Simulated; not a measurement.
The system is GdAlO3.

```xyz
5
Lattice="3.7353 0.0000 0.0000 0.0000 3.7353 0.0000 0.0000 0.0000 3.7353" Properties=species:S:1:pos:R:3 pbc="T T T"
Gd    0.0000    0.0000    0.0000
Al    1.8677    1.8677    1.8677
O     1.8677    1.8677    0.0000
O     1.8677    0.0000    1.8677
O     0.0000    1.8677    1.8677
```

The cell comes from a database or a generator and needn't be the stable form of this composition.

- Program: an electronic-structure code
- Task: relaxation of cell and atoms
- Functional: r2SCAN
- Potentials or basis: built-in PAW
- Cutoff: 500 eV (not typed: the program's choice for these potentials)
- k mesh: 7 × 7 × 7
- Occupations: fermi-dirac, width 0.05 eV
- Spin: collinear spin, ferromagnetic start
- Starting moments: [7.0, 0.0, 0.0, 0.0, 0.0] μB

At the start: volume 10.42 Å³/atom.

Problem. Where does the relaxation end?

Solution. It ends after 5 steps and the volume is 10.17 Å³/atom (-2.4 %); space group Pm-3m (No. 221, to 0.05 Å); moment 7.00 μB per cell.

Step by step:
```tsv
step	energy change (eV)	largest force (eV/Å)	volume (Å³)
1	0.0000	0.0000	52.12
2	-0.0197	0.0000	51.22
3	-0.0218	0.0000	50.83
4	-0.0218	0.0000	50.85
5	-0.0210	0.0000	50.85
```

Final structure:
```
Gd Al O
1.0
     3.70470    0.00000    0.00000
     0.00000    3.70470    0.00000
     0.00000    0.00000    3.70470
Gd Al O
1 1 3
Direct
  0.00000 0.00000 0.00000
  0.50000 0.50000 0.50000
  0.50000 0.50000 0.00000
  0.50000 0.00000 0.50000
  0.00000 0.50000 0.50000
```

Caveat: the magnetic or orbital state may not be the lowest; the plane-wave basis is chosen anew once the cell has moved, so the energies of steps on either side of that aren't comparable; a cell with one magnetic atom can't hold antiferromagnetic order, which such compounds often take; without U or exact exchange the f levels are misplaced, which can shift volumes; the PAW data sets come from PBE, with cores solved anew for the run's functional, which leaves a small shift of forces and pressure.

Time and hardware: a run of the r2SCAN cell relaxation behind this (5 atoms in its input) took 26 s on 2 threads of Arm Neoverse V2, with a peak memory of 0.51 GiB. Launch command: `dft run input.yaml --threads 2 --pin off --max-ram 5632MiB --backend cpu --events-out ev --progress --plain --runs-dir out`. The host was shared, and the program was a development build.
